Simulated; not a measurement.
Run this with the Python package of the program (0.2.0) and show what comes out.

The script reads `scho2.xyz`:
```text
8
Lattice="1.62856851 -6.45357057 0.0 1.62856851 6.45357057 0.0 0.0 0.0 4.03634474" Properties=species:S:1:pos:R:3 pbc="T T T"
Sc    1.62856851    2.26704899    3.02613835
Sc    1.62856851   -2.26704899    1.00796598
H     1.62856851   -6.24604813    2.28848198
H     1.62856851    6.24604813    0.27030961
O     1.62856851   -2.77372759    3.02371053
O     1.62856851    2.77372759    1.00553816
O     1.62856851   -5.55953563    3.00622375
O     1.62856851    5.55953563    0.98805138
```

The script, `berry.py`:
```python
import argparse

import dft as az
import numpy as np

parser = argparse.ArgumentParser(description='Berry-phase polarisation of ScHO2, and a Born charge from a small shift.')
parser.add_argument('--functional', required=True, help='exchange-correlation functional')
parser.add_argument('--mesh', type=int, nargs=3, required=True, help='k-point sampling')
parser.add_argument('--filling', default='fixed', help='how the bands are filled')
args = parser.parse_args()

cell = az.Crystal.from_extxyz('scho2.xyz')

def solve(structure):
    return (
        structure.calculation()
        .functional(args.functional)
        .basis(38 * az.Ry)
        .kpoints(*args.mesh, center='gamma')
        .occupations(args.filling)
        .polarization()
        .run()
        .polarization()
    )


vectors = np.array(cell.lattice.vectors)
shifted = cell.move(2, to=np.array(cell.sites[2].position) + 0.01 * np.linalg.inv(vectors)[1])
before, after = solve(cell), solve(shifted)
for label, p in (('as typed', before), ('shifted', after)):
    print(label, 'reduced polarisation:', [round(axis.reduced, 4) for axis in p.axes], 'modulo', p.modulus)
change = np.array([b.reduced - a.reduced for a, b in zip(before.axes, after.axes)])
change -= before.modulus * np.round(change / before.modulus)
dipole = change @ vectors
print('dipole change (e A):', np.round(dipole, 4) + 0.0)
print('column of the Born charge of', cell.sites[2].symbol, 'for a shift along y:', np.round(dipole / 0.01, 2) + 0.0)
```

```console
$ python berry.py --functional PBEsol --mesh 6 6 5
as typed reduced polarisation: [24.0, 24.0, 23.7947] modulo 1
shifted reduced polarisation: [23.9992, 24.0008, 23.796] modulo 1
dipole change (e A): [0.     0.0107 0.0051]
column of the Born charge of H for a shift along y: [0.   1.07 0.51]
```

Caveats:
- The run is spin-unpolarised.
- This cell is a computed structure, which may not be the phase found in nature.
- Polarisation is defined up to a quantum, so only the change along a continuous path has meaning.
- Run time: 36 s on 1 thread of Intel(R) Xeon(R) 6975P-C (Granite Rapids), on a shared host, peak memory 0.6 GiB.
